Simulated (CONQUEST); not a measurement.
Crystal: SiRu.

```
Ru Si
1.0
     2.91612    0.00000    0.00000
     0.00000    2.91612    0.00000
     0.00000    0.00000    2.91612
Ru Si
1 1
Direct
  0.00000 0.00000 0.00000
  0.50000 0.50000 0.50000
```

The cell comes from a database or a generator and needn't be the stable form of this composition.

Program: CONQUEST 1.3. Alike in all runs: task single point; cell as given.

Question: Order these runs on this cell by their pressure, lowest first.
A. level OLYP; potentials or basis PseudoDojo NC PBE, SZP, multi-site functions of range 10 bohr, grid cutoff 80 Ha; spin collinear, ferromagnetic start; k mesh 8 × 8 × 8; smearing fermi-dirac 0.05 eV
B. level PBEsol; potentials or basis PseudoDojo NC PBEsol, SZ, grid cutoff 80 Ha; spin collinear, ferromagnetic start; k mesh 6 × 6 × 6; smearing methfessel-paxton of order 1 0.05 eV
C. level PBE; potentials or basis PseudoDojo NC PBE, DZP, grid cutoff 120 Ha; spin off; k mesh 9 × 9 × 9; smearing fermi-dirac 0.05 eV

Answer: A (9.0 GPa), C (11.9 GPa), B (38.7 GPa).

Caveats: the basis of atomic orbitals isn't converged, which shifts pressures, moduli and gaps; the atomic basis is small (some runs); the pressure on the cell as given is tens of GPa (some runs); the potentials were made for another functional, which shifts forces and pressure (some runs); multi-site functions contract the basis, which raises the energy a little and makes forces and stress less exact (some runs).

Wall times: PBEsol single point, 19 s on one thread of Intel Xeon 6975P-C (Granite Rapids); PBE single point, 2.4 min on one thread of Intel Xeon Platinum 8259CL (Skylake/Cascade Lake); OLYP single point, 4.2 min on one thread of Intel Xeon Platinum 8559C (Emerald Rapids). Launch command: `Conquest`. This isn't a like-for-like benchmark. The hosts were shared, so the times are rough.
